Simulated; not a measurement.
# LaSF (P4/nmm) under strain

LaSF (started from an entry of an open crystallographic database), relaxed with r2SCAN. Space group P4/nmm (No. 129), tetragonal; conventional cell a = 4.054 Å, c = 6.972 Å, 19.10 Å³ an atom. Around La lie 4 F at 2.58 Å and 5 S at 2.94–2.98 Å; around S lie 5 La at 2.94–2.98 Å; around F lie 4 La at 2.58 Å.

The axes x, y and z are those of this cell:
```
La S F
1.0
     4.05418    0.00000    0.00000
     0.00000    4.05418    0.00000
     0.00000    0.00000    6.97159
La S F
2 2 2
Cartesian
  2.0271 0.0000 1.6030
  0.0000 2.0271 5.3686
  2.0271 0.0000 4.5429
  0.0000 2.0271 2.4286
  0.0000 0.0000 0.0000
  2.0271 2.0271 0.0000
```

Unstrained: The PBE gap is direct at Γ: 1.494 eV. r2SCAN gives a direct gap of 1.870 eV at Γ. HSE06 gives a direct gap of 2.408 eV at Γ. Meshes: PBE 6×6×4, r2SCAN 6×6×4, HSE06 4×4×2. Strains are changes of length per length. After each strain the atoms were relaxed again with r2SCAN in this cell and within any symmetry left, so distortions that break it or need a larger cell weren't tested; points keep the names that they have in the unstrained zone. The values are computed, spin-unpolarised, and not measurements.

Changes of the least gap in eV (an overlap counts as a negative gap):

| strain | volume change (%) | space group | PBE | r2SCAN | HSE06 | energy rise, r2SCAN (meV/atom) |
| --- | --- | --- | --- | --- | --- | --- |
| biaxial +3.68 % in x and y, z held | +7.5 | P4/nmm | +0.200 | +0.196 | +0.208 | 33.3 |
| uniaxial +5.0 % along x | +5.0 | Pmmn | +0.127 | +0.118 | +0.056 | 21.2 |
| isotropic +0.71 % on every length | +2.1 | P4/nmm | +0.045 | +0.043 | +0.043 | 2.6 |

Biaxial +3.68 % in x and y, z held. HSE06: the gap goes from 2.408 to 2.617 eV (+0.208 eV); with r2SCAN the top three valence levels at Γ, grouped 1+2 from the top over 75 meV, become 1+2 over 62 meV. Stress change with r2SCAN, compression positive: xx -6.96, yy -6.96, zz -4.60 GPa.

Uniaxial +5.0 % along x, other directions held. HSE06: the gap goes from 2.408 to 2.464 eV (+0.056 eV); with r2SCAN the top three valence levels at Γ, grouped 1+2 from the top over 75 meV, become 1+1+1 over 180 meV. Stress change with r2SCAN, compression positive: xx -6.67, yy -2.90, zz -3.12 GPa.

Isotropic +0.71 % on every length. HSE06: the gap goes from 2.408 to 2.451 eV (+0.043 eV). Stress change with r2SCAN, compression positive: xx -2.05, yy -2.05, zz -1.92 GPa. For HSE06, dE_g/d ln V = 2.0 eV over this step.

The runs are scalar-relativistic, without spin-orbit coupling.

The meshes of the hybrids are coarse, so their gaps aren't converged to the digits shown.

The splittings at Γ are without spin-orbit coupling, which regroups them where it is of like size.

Wall time of the runs with 6 atoms in the input: PBE single point (4 runs), 0.75 to 1.2 s each; r2SCAN single point (4 runs), 1.8 to 3 s each; HSE06 single point (4 runs), 22 to 33 s each. They ran on 4 threads of AMD EPYC 9R45 (Zen 5). Launch command: `dft run input.yaml --threads 4 --pin off --max-ram 4608MiB --backend cpu --events-out ev --progress --plain --runs-dir out`. The times give a sense of scale, and aren't a controlled comparison. The hosts were shared, and the program was a development build.
